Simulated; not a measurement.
CoPd3:

```xyz
4
Lattice="3.8504 0.0000 0.0000 0.0000 3.8504 0.0000 0.0000 0.0000 3.8504" Properties=species:S:1:pos:R:3 pbc="T T T"
Pd    1.9252    1.9252    0.0000
Pd    1.9252    0.0000    1.9252
Pd    0.0000    1.9252    1.9252
Co    0.0000    0.0000    0.0000
```

The cell comes from a database or a generator and needn't be the stable form of this composition.

Base run:

| Quantity | Value |
| --- | --- |
| Program | unnamed code |
| Functional | r2SCAN |
| Potentials or basis | all-electron LAPW, scalar-relativistic |
| Cutoff | 254 eV (chosen from the basis error) |
| Basis error allowed | 0.002 eV/atom |
| k mesh | 7 × 7 × 7 |
| Occupations | fermi-dirac, width 0.05 eV |
| Spin | collinear spin, ferromagnetic start |
| Starting moments | [0.0, 0.0, 0.0, 2.0] μB |

Its results: pressure -0.5 GPa; net moment 3.07 μB per cell; site moments Pd +0.30; Co +2.28 μB.

Task: The run is repeated on the same cell with these changes: functional from r2SCAN to LDA. What comes out?

Result: Pressure -13.4 GPa; net moment 2.97 μB per cell; site moments Pd +0.33; Co +2.03 μB.

Wall-clock times with 4 atoms in the input: LDA band structure, 20 s; r2SCAN band structure, 91 s. They ran on 4 threads of Arm Neoverse V2. This isn't a like-for-like benchmark. The hosts were shared with other jobs. The program was a development build.
